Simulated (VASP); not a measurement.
# TaS2 (P6_3/mmc) in VASP: a series of runs

The runs below take TaS2 through relaxation of cell and atoms, single point, with PBE+TS, PBEsol+D3, PBEsol+D3(BJ), PBE.

All numbers are computed with VASP 6.6.1; they aren't measurements. Logs are shortened: lines on timing, memory, paths and dates and some standing lists are left out, and cuts for length are marked.

## Step 1: The crystal as given

It takes space group P6_3/mmc (No. 194, hexagonal). Conventional cell: a = 3.339 Å, b = 3.339 Å, c = 12.551 Å, α = 90.00°, β = 90.00°, γ = 120.00°. Around Ta (site symmetry -6m2) lie 6 S at 2.47 Å. Around S (site symmetry 3m) lie 3 Ta at 2.47 Å.

The cell is a database's computed one.

## Step 2: Relaxation of cell and atoms, PBE+TS

Contents of INCAR:

```
PREC = Accurate
ENCUT = 600
EDIFF = 1E-6
ISMEAR = -1
SIGMA = 0.05
LREAL = F
LASPH = T
NELM = 100
ALGO = Normal
ISIF = 3
LWAVE = F
LCHARG = F
GGA = PE
IVDW = 2
IBRION = 2
NSW = 60
EDIFFG = -0.01
```

Contents of KPOINTS:

```
Automatic mesh
0
Gamma
  9 9 3
```

Contents of POSCAR:

```
TaS2
1.0
    3.3385202152      0.0000000000      0.0000000000
   -1.6692601076      2.8912433174      0.0000000000
    0.0000000000      0.0000000000     12.5510734900
Ta S
2 4
Direct
    0.0000000000      0.0000000000      0.7500000000
    0.0000000000      0.0000000000      0.2500000000
    0.3333333333      0.6666666667      0.3734672200
    0.6666666667      0.3333333333      0.8734672200
    0.6666666667      0.3333333333      0.6265327800
    0.3333333333      0.6666666667      0.1265327800
```

Potentials or basis: VASP PAW PBE potentials, release 64 (Ta_pv, S).

Run with:

```
cat potpaw_PBE.64/Ta_pv/POTCAR potpaw_PBE.64/S/POTCAR > POTCAR
mpirun -np 1 vasp_std > vasp.out
```

OUTCAR:

```text
PREC = Accurate
   ENCUT = 600
   EDIFF = 1E-6
   ISMEAR = -1
   LREAL = F
   LASPH = T
   NELM = 100
   ISIF = 3
   GGA = PE
   IVDW = 2
   IBRION = 2
   NSW = 60
   EDIFFG = -0.01
  IVDW =   2

 ion  position               nearest neighbor table
   1  0.000  0.000  0.750-   4 2.47   5 2.47   4 2.47   5 2.47   4 2.47   5 2.47
   2  0.000  0.000  0.250-   3 2.47   6 2.47   3 2.47   6 2.47   3 2.47   6 2.47
   3  0.333  0.667  0.373-   2 2.47   2 2.47   2 2.47
   4  0.667  0.333  0.873-   1 2.47   1 2.47   1 2.47
   5  0.667  0.333  0.627-   1 2.47   1 2.47   1 2.47
   6  0.333  0.667  0.127-   2 2.47   2 2.47   2 2.47

  LATTYP: Found a hexagonal cell.
 ALAT       =     3.3385202152
 C/A-ratio  =     3.7594720658

  Lattice vectors:

 A1 = (   3.3385202152,   0.0000000000,   0.0000000000)
 A2 = (  -1.6692601076,   2.8912433174,   0.0000000000)
 A3 = (   0.0000000000,   0.0000000000,  12.5510734900)

Analysis of symmetry for initial positions (statically):
=====================================================================
 Subroutine PRICEL returns:
 Original cell was already a primitive cell.

 Routine SETGRP: Setting up the symmetry group for a
 hexagonal supercell.

 Subroutine GETGRP returns: Found 24 space group operations
 (whereof 12 operations were pure point group operations)
 out of a pool of 24 trial point group operations.

The static configuration has the point symmetry D_3d.
 The point group associated with its full space group is D_6h.

Analysis of symmetry for dynamics (positions and initial velocities):
=====================================================================
 Subroutine PRICEL returns:
 Original cell was already a primitive cell.

 Routine SETGRP: Setting up the symmetry group for a
 hexagonal supercell.

 Subroutine GETGRP returns: Found 24 space group operations
 (whereof 12 operations were pure point group operations)
 out of a pool of 24 trial point group operations.

The dynamic configuration has the point symmetry D_3d.
 The point group associated with its full space group is D_6h.

 Subroutine INISYM returns: Found 24 space group operations
 (whereof 12 operations are pure point group operations),
 and found     1 'primitive' translations

----------------------------------------------------------------------------------------

                                     Primitive cell

  volume of cell :     121.1489

  direct lattice vectors                    reciprocal lattice vectors
     3.338520215  0.000000000  0.000000000     0.299533906  0.172935981  0.000000000
    -1.669260108  2.891243317  0.000000000     0.000000000  0.345871962  0.000000000
     0.000000000  0.000000000 12.551073490     0.000000000  0.000000000  0.079674460

  length of vectors
     3.338520215  3.338520215 12.551073490     0.345871962  0.345871962  0.079674460

  position of ions in fractional coordinates (direct lattice)
     0.000000000  0.000000000  0.750000000
     0.000000000  0.000000000  0.250000000
     0.333333333  0.666666667  0.373467220
     0.666666667  0.333333333  0.873467220
     0.666666667  0.333333333  0.626532780
     0.333333333  0.666666667  0.126532780

  ion indices of the primitive-cell ions
   primitive index   ion index
                 1           1
                 2           2
                 3           3
                 4           4
                 5           5
                 6           6

----------------------------------------------------------------------------------------

 KPOINTS: Automatic mesh

Automatic generation of k-mesh.
 Grid dimensions read from file:
 generate k-points for:    9    9    3

 Generating k-lattice:

  Cartesian coordinates                     Fractional coordinates (reciprocal lattice)
     0.033281545  0.019215109  0.000000000     0.111111111  0.000000000  0.000000000
     0.000000000  0.038430218  0.000000000     0.000000000  0.111111111  0.000000000
     0.000000000  0.000000000  0.026558153     0.000000000  0.000000000  0.333333333

  Length of vectors
[... 45 lines left out ...]
  Fermi-wavevector in a.u.,A,eV,Ry     =   1.185462  2.240198 19.120538  1.405320
  Thomas-Fermi vector in A             =   2.321655
   LORBIT       =      0    0 simple, 1 ext, 2 COOP (PROOUT), +10 PAW based schemes
   GGA     = PE    functional components
   LHFCALC =     F    Hartree Fock is set to
   AEXX    =    0.0000 exact exchange contribution
   IVDW    =     2    specifies the selected vdW correction
   LEPSILON=     F    determine dielectric tensor
   LRPA    =     F    only Hartree local field effects (RPA)
 conjugate gradient relaxation of ions
 non-spin polarized calculation
  energy-cutoff  :      600.00
  volume of cell :      121.15
 maximum number of plane-waves:      4095
 NGX is ok and might be reduce to    28
   NGX = 13   NGY = 13   NGZ = 51

--------------------------------------- Ionic step        1  -------------------------------------------

 number of electron      45.9999993 magnetization

 Free energy of the ion-electron system (eV)
  ---------------------------------------------------
  ext. energy  EPLUGINS =         0.00000000
  ---------------------------------------------------
  free energy    TOTEN  =       -46.44317468 eV

  energy without entropy =      -46.40615433  energy(sigma->0) =      -46.42466450

------------------------ aborting loop because EDIFF is reached ----------------------------------------

  Tkatchenko/Scheffler method for vdW energy calculation

  Number of pair interactions contributing to vdW energy:   90552

  Edisp (eV):   -1.68448

  FORCE on cell =-STRESS in cart. coord.  units (eV):
  Direction    XX          YY          ZZ          XY          YZ          ZX
  --------------------------------------------------------------------------------------
  -------------------------------------------------------------------------------------
  Total      -1.01185    -1.01185    -0.07916     0.00000     0.00000    -0.00000
  in kB     -13.38162   -13.38162    -1.04682     0.00000     0.00000    -0.00000
  external pressure =       -9.27 kB  Pullay stress =        0.00 kB
[... 113 lines left out ...]
  FREE ENERGIE OF THE ION-ELECTRON SYSTEM (eV)
  ---------------------------------------------------
  free  energy   TOTEN  =       -48.1369731262 eV

  energy  without entropy=      -48.1006454143  energy(sigma->0) =      -48.11880927

[... ionic steps 4 to 14 ...]

--------------------------------------- Ionic step       15  -------------------------------------------

 number of electron      45.9999999 magnetization

------------------------ aborting loop because EDIFF is reached ----------------------------------------

  Tkatchenko/Scheffler method for vdW energy calculation

  Number of pair interactions contributing to vdW energy:   98726
[... 81 lines left out ...]
  energy  without entropy=      -48.1619071666  energy(sigma->0) =      -48.17983829

--------------------------------------- Ionic step       17  -------------------------------------------

 number of electron      46.0000000 magnetization

 Free energy of the ion-electron system (eV)
  ---------------------------------------------------
  ext. energy  EPLUGINS =         0.00000000
  ---------------------------------------------------
  free energy    TOTEN  =       -46.29726511 eV

  energy without entropy =      -46.26148836  energy(sigma->0) =      -46.27937673

 E-fermi :   5.2310     XC(G=0): -10.7655

 val. band max:        5.2142870444   @ k =   0.4444   0.1111   0.3333
 cond. band min:       5.2372322541   @ k =   0.2222   0.2222   0.0000
 fundamental gap:      0.0229452097
 Fermi energy:         5.2309643195

 k-point     1 :       0.0000    0.0000    0.0000
  band No.  band energies     occupation
      1     -29.2596      2.00000
      2     -29.2594      2.00000
      3     -29.1409      2.00000
      4     -29.1409      2.00000
      5     -29.1409      2.00000
      6     -29.1409      2.00000
[... 709 lines left out ...]
     26       7.6639      0.00000
     27       9.1984      0.00000

------------------------ aborting loop because EDIFF is reached ----------------------------------------

  Hirshfeld charges:
            ion         q(e)
   ------------------------------
      1     Ta       0.31339901
      2     Ta       0.31339901
      3     S       -0.15669951
      4     S       -0.15669951
      5     S       -0.15669951
      6     S       -0.15669951

  Tkatchenko/Scheffler method for vdW energy calculation

  Number of pair interactions contributing to vdW energy:   99092
[... 31 lines left out ...]
  FREE ENERGIE OF THE ION-ELECTRON SYSTEM (eV)
  ---------------------------------------------------
  free  energy   TOTEN  =       -48.1977180434 eV

  energy  without entropy=      -48.1619412919  energy(sigma->0) =      -48.17982967

 reached required accuracy - stopping structural energy minimisation
```

It took 11 min on 1 thread of Intel Xeon Platinum 8559C (Emerald Rapids), shared host; peak memory 0.32 GiB.

Results:

```yaml
Free_energy: -48.1977 eV
Relaxed_volume: 18.47 Å³/atom
Relaxed_cell: a = 3.314 Å, b = 3.314 Å, c = 11.653 Å, α = 90.00°, β = 90.00°, γ = 120.00°
Space_group_after_relaxing_to_0.05_Å: P6_3/mmc (No. 194)
Energy_gained_by_relaxing: 11.7 meV/atom
Ionic_steps: 17
Pressure_after_relaxing: 0.0 GPa
Band_gap_on_the_k_mesh: none (metal or under the smearing width)
Hirshfeld_charges: Ta +0.31; S -0.16 e
Dispersion_energy_per_atom: -0.317 eV
```

Forces in eV/Å, atoms in the order of the input:
```
Ta   0.000  0.000  0.000
Ta   0.000  0.000  0.000
S    0.000  0.000  0.003
S    0.000  0.000  0.003
S    0.000  0.000 -0.003
S    0.000  0.000 -0.003
```

Step by step:
| step | energy change (eV) | largest force (eV/Å) | pressure (GPa) | volume (Å³) |
| --- | --- | --- | --- | --- |
| 1 | 0.0000 | 0.1630 | -0.93 | 121.15 |
| 2 | -0.0091 | 0.1937 | 0.55 | 119.11 |
| 3 | -0.0093 | 0.1892 | 0.37 | 119.38 |
| 4 | -0.0145 | 0.0316 | -0.57 | 119.30 |
| 5 | -0.0145 | 0.0106 | -0.49 | 119.30 |
| 6 | -0.0189 | 0.0203 | -0.49 | 118.81 |
| 7 | -0.0313 | 0.0442 | -0.49 | 117.31 |
| 8 | -0.0526 | 0.0781 | -0.41 | 114.33 |
| 9 | -0.0643 | 0.1565 | 0.29 | 108.41 |
| 10 | -0.0655 | 0.0734 | -0.04 | 111.64 |
| 11 | -0.0676 | 0.0910 | 0.06 | 110.61 |
| 12 | -0.0639 | 0.1855 | 0.56 | 110.65 |
| 13 | -0.0697 | 0.0061 | 0.23 | 110.63 |
| 14 | -0.0696 | 0.0285 | 0.27 | 110.63 |
| 15 | -0.0687 | 0.0803 | -0.87 | 111.46 |
| 16 | -0.0701 | 0.0192 | -0.23 | 110.99 |
| 17 | -0.0701 | 0.0030 | 0.00 | 110.83 |

Final structure:
```cif
data_structure
_symmetry_space_group_name_H-M 'P 1'
_symmetry_Int_Tables_number 1
_cell_length_a 3.3138
_cell_length_b 3.3138
_cell_length_c 11.6535
_cell_angle_alpha 90.000
_cell_angle_beta 90.000
_cell_angle_gamma 120.000
_cell_volume 110.83
loop_
_atom_site_label
_atom_site_type_symbol
_atom_site_fract_x
_atom_site_fract_y
_atom_site_fract_z
_atom_site_occupancy
Ta1 Ta 0.00000 0.00000 0.75000 1
Ta2 Ta 0.00000 0.00000 0.25000 1
S1 S 0.33333 0.66667 0.38391 1
S2 S 0.66667 0.33333 0.88391 1
S3 S 0.66667 0.33333 0.61609 1
S4 S 0.33333 0.66667 0.11609 1
```

Caveat: atom-pairwise D2, TS and ULG terms overbind metals. The run has no spin-orbit coupling, so splittings on Ta are missing.

## Step 3: Relaxation of cell and atoms, PBEsol+D3

Contents of INCAR:

```
PREC = Accurate ; ENCUT = 600
EDIFF = 1E-6 ; ISMEAR = -1
SIGMA = 0.05 ; LREAL = False
LASPH = True ; NELM = 80
ALGO = Fast ; ISIF = 3
LWAVE = False ; LCHARG = False
GGA = PS ; IVDW = 11
IBRION = 2 ; NSW = 60
EDIFFG = -0.02
```

Contents of KPOINTS:

```
regular mesh
0
Gamma
  9 9 3
```

POSCAR is that of step 2.

Potentials or basis: VASP PAW PBE potentials, release 64 (Ta_pv, S).

Run with:

```
cat potpaw_PBE.64/Ta_pv/POTCAR potpaw_PBE.64/S/POTCAR > POTCAR
mpirun -np 1 vasp_std > vasp.out
```

Run time: 11 min. Hardware: 1 thread of Intel Xeon Platinum 8559C (Emerald Rapids), shared host; peak memory 0.35 GiB.

Results (log left out):

* Free energy: -50.5836 eV
* Relaxed volume: 17.75 Å³/atom
* Relaxed cell: a = 3.279 Å, b = 3.279 Å, c = 11.438 Å, α = 90.00°, β = 90.00°, γ = 120.00°
* Space group after relaxing (to 0.05 Å): P6_3/mmc (No. 194)
* Energy gained by relaxing: 29.8 meV/atom
* Ionic steps: 15
* Pressure after relaxing: 0.0 GPa
* Band gap on the k mesh: none (metal or under the smearing width)
* Dispersion energy per atom: -0.218 eV

Step by step:
```tsv
step	energy change (eV)	largest force (eV/Å)	pressure (GPa)	volume (Å³)
1	0.0000	0.0293	-4.09	121.15
2	0.0452	1.1143	6.59	112.34
3	-0.0535	0.4275	0.07	117.31
4	-0.0734	0.1354	-0.26	116.19
5	-0.0737	0.1021	-0.30	116.06
6	-0.0893	0.1145	-0.16	115.00
7	-0.1302	0.1628	0.43	111.84
8	-0.1674	0.2555	2.22	105.56
9	-0.1748	0.1248	1.37	105.52
10	-0.1767	0.0613	0.18	105.46
11	-0.1772	0.0039	0.54	105.48
12	-0.1778	0.0039	0.46	105.65
13	-0.1787	0.0027	0.18	106.17
14	-0.1782	0.0008	-0.34	107.22
15	-0.1789	0.0004	0.01	106.51
```

Final structure:
```xyz
6
Lattice="3.2791 0.0000 0.0000 -1.6395 2.8398 0.0000 0.0000 0.0000 11.4382" Properties=species:S:1:pos:R:3 pbc="T T T"
Ta    0.0000    0.0000    8.5787
Ta    0.0000    0.0000    2.8596
S     0.0000    1.8932    4.4176
S     1.6395    0.9466   10.1367
S     1.6395    0.9466    7.0206
S     0.0000    1.8932    1.3015
```

Levels at points of the mesh, in eV from the Fermi level:
| k point | band 19 | band 20 | band 21 | band 22 | band 23 | band 24 | band 25 | band 26 | band 27 |
| --- | --- | --- | --- | --- | --- | --- | --- | --- | --- |
| (0.00, 0.00, 0.00) | -1.35 | -1.27 | -1.27 | 0.24 | 0.49 | 1.83 | 3.11 | 3.11 | 3.27 |

Caveat: the PAW data sets were made with another functional, which shifts forces and pressure a little.

## Step 4: Relaxation of cell and atoms, PBEsol+D3(BJ)

Contents of INCAR:

```
SYSTEM = TaS2
ALGO = Normal
EDIFF = 1E-6
EDIFFG = -0.01
ENCUT = 600
GGA = PS
IBRION = 2
ISIF = 3
ISMEAR = -1
IVDW = 12
LASPH = .True.
LCHARG = .False.
LREAL = .False.
LWAVE = .False.
NELM = 80
NSW = 40
PREC = Accurate
SIGMA = 0.05
```

Contents of KPOINTS:

```
k-points
0
Gamma
  9 9 3
  0 0 0
```

POSCAR is that of step 3.

Run with:

```
cat potpaw_PBE.64/Ta_pv/POTCAR potpaw_PBE.64/S/POTCAR > POTCAR
mpirun -np 1 vasp_std > vasp.out
```

Wall time 10 min (1 thread of Intel Xeon Platinum 8559C (Emerald Rapids), shared host); peak memory 0.37 GiB.

Results (log left out):

| Quantity | Value |
| --- | --- |
| Free energy | -51.7285 eV |
| Relaxed volume | 17.25 Å³/atom |
| Relaxed cell | a = 3.260 Å, b = 3.260 Å, c = 11.249 Å, α = 90.00°, β = 90.00°, γ = 120.00° |
| Space group after relaxing (to 0.05 Å) | P6_3/mmc (No. 194) |
| Energy gained by relaxing | 55.0 meV/atom |
| Ionic steps | 21 |
| Pressure after relaxing | 0.0 GPa |
| Band gap on the k mesh | none (metal or under the smearing width) |
| Dispersion energy per atom | -0.419 eV |

Stress tensor (GPa, compression positive):
```
-0.02  0.00  0.00
 0.00 -0.02  0.00
 0.00  0.00  0.09
```

The path:
| step | energy change (eV) | largest force (eV/Å) | pressure (GPa) | volume (Å³) |
| --- | --- | --- | --- | --- |
| 1 | 0.0000 | 0.0348 | -5.54 | 121.15 |
| 2 | 0.0964 | 1.6245 | 9.62 | 109.30 |
| 3 | -0.0966 | 0.5995 | 0.00 | 116.06 |
| 4 | -0.1376 | 0.2267 | -0.37 | 114.41 |
| 5 | -0.1394 | 0.1330 | -0.47 | 113.99 |
| 6 | -0.1808 | 0.1668 | -0.09 | 112.08 |
| 7 | -0.2787 | 0.2812 | 1.54 | 106.41 |
| 8 | -0.1280 | 0.3417 | 8.60 | 95.25 |
| 9 | -0.2840 | 0.5231 | 3.54 | 103.94 |
| 10 | -0.2834 | 0.5397 | 4.95 | 101.07 |
| 11 | -0.2923 | 0.4463 | 4.50 | 100.88 |
| 12 | -0.3033 | 0.1709 | 3.21 | 100.28 |
| 13 | -0.3100 | 0.1381 | 2.74 | 100.68 |
| 14 | -0.3239 | 0.0401 | 1.37 | 101.88 |
| 15 | -0.3265 | 0.1544 | -1.14 | 104.31 |
| 16 | -0.3293 | 0.0736 | -0.14 | 103.31 |
| 17 | -0.3293 | 0.0687 | -0.08 | 103.24 |
| 18 | -0.3295 | 0.0573 | -0.05 | 103.29 |
| 19 | -0.3299 | 0.0231 | -0.01 | 103.42 |
| 20 | -0.3297 | 0.0461 | 0.08 | 103.69 |
| 21 | -0.3300 | 0.0005 | 0.02 | 103.52 |

Final structure:
```
Ta S
1.0
     3.25971    0.00000    0.00000
    -1.62985    2.82299    0.00000
     0.00000    0.00000   11.24911
Ta S
2 4
Direct
  0.00000 0.00000 0.75000
  0.00000 0.00000 0.25000
  0.33333 0.66667 0.38871
  0.66667 0.33333 0.88871
  0.66667 0.33333 0.61129
  0.33333 0.66667 0.11129
```

Levels at points of the mesh, in eV from the Fermi level:
| k point | band 20 | band 21 | band 22 | band 23 | band 24 | band 25 | band 26 | band 27 |
| --- | --- | --- | --- | --- | --- | --- | --- | --- |
| (0.00, 0.00, 0.00) | -1.26 | -1.26 | 0.38 | 0.42 | 1.87 | 3.08 | 3.08 | 3.23 |

Caveat: the PAW data sets were made with another functional, which shifts forces and pressure a little.

## Step 5: Single point, PBE

Contents of INCAR:

```
SYSTEM = TaS2
ALGO     = Normal         ! electronic algorithm
EDIFF    = 1E-6           ! SCF threshold, eV
ENCUT    = 520            ! plane-wave cutoff, eV
GGA      = PE             ! functional
ISIF     = 2              ! what is computed and relaxed
ISMEAR   = 0              ! smearing method
LASPH    = .TRUE.         ! aspherical terms in the spheres
LCHARG   = .TRUE.         ! write CHGCAR
LELF     = .TRUE.         ! ELF
LREAL    = .FALSE.        ! projectors in reciprocal space
LVHAR    = .TRUE.       
LWAVE    = .FALSE.        ! write WAVECAR
NELM     = 80             ! most SCF steps
PREC     = Accurate       ! precision mode
SIGMA    = 0.011          ! smearing width, eV
```

Contents of KPOINTS:

```
k-points
0
G
  9 9 3
  0 0 0
```

POSCAR is that of step 4.

Run with:

```
cat potpaw_PBE.64/Ta_pv/POTCAR potpaw_PBE.64/S/POTCAR > POTCAR
mpirun -np 1 vasp_std > vasp.out
```

It took 95 s on 1 thread of AMD EPYC 7R43 (Zen 3), shared host; peak memory 0.25 GiB.

Results (log left out):

```
Free energy            : -46.4191 eV
Pressure               : 1.4 GPa
Largest force          : 0.210 eV/Å
Band gap on the k mesh : none (metal or under the smearing width)
```

Forces on the atoms (eV/Å):
```
Ta   0.000  0.000  0.000
Ta   0.000  0.000  0.000
S    0.000  0.000  0.210
S    0.000  0.000  0.210
S    0.000  0.000 -0.210
S    0.000  0.000 -0.210
```

Stress tensor (GPa, compression positive):
```
0.71 0.00 0.00
0.00 0.71 0.00
0.00 0.00 2.72
```

Levels at points of the mesh, in eV from the Fermi level:
| k point | band 19 | band 20 | band 21 | band 22 | band 23 | band 24 | band 25 | band 26 |
| --- | --- | --- | --- | --- | --- | --- | --- | --- |
| (0.00, 0.00, 0.00) | -1.33 | -1.31 | -1.31 | -0.42 | 0.78 | 1.65 | 3.23 | 3.34 |

Caveat: this functional lacks dispersion, which binds the layers, so the pressure and a relaxed spacing across them are unreliable. Spin-orbit coupling is left out, which matters for the levels of Ta.

## Step 6: For comparison

An earlier run on the cell as given: functional PBE; potentials or basis VASP PAW PBE potentials, release 64 (Ta_pv, S); cutoff 520 eV; k mesh 9 × 9 × 3; occupations fermi-dirac, width 0.05 eV; no spin polarisation.

* Pressure: 1.4 GPa
* Largest force: 0.200 eV/Å
* Band gap on the k mesh: none (metal or under the smearing width)

## Step 7: The runs side by side

```tsv
task	level	cell	cutoff (eV)	smearing	gap on the mesh (eV)	pressure (GPa)	relaxed volume (Å³/atom)	largest force (eV/Å)
relaxation of cell and atoms	PBE+TS	relaxed	600	fermi-dirac 0.05 eV	none	0.0	18.47	-
relaxation of cell and atoms	PBEsol+D3	relaxed	600	fermi-dirac 0.05 eV	none	0.0	17.75	-
relaxation of cell and atoms	PBEsol+D3(BJ)	relaxed	600	fermi-dirac 0.05 eV	none	0.0	17.25	-
single point	PBE	as given	520	gaussian 0.011 eV	none	1.4	-	0.21
single point	PBE	as given	520	fermi-dirac 0.05 eV	none	1.4	-	0.20
```

Alike in all rows: potentials or basis VASP PAW PBE potentials, release 64 (Ta_pv, S); no spin polarisation; k mesh 9 × 9 × 3.

Caveats: the PAW data sets were made with another functional, which shifts forces and pressure a little (some runs); this functional lacks dispersion, which binds the layers, so the pressure and a relaxed spacing across them are unreliable (some runs); atom-pairwise D2, TS and ULG terms overbind metals (some runs).

Absolute energies hang on the potentials; compare differences alone.
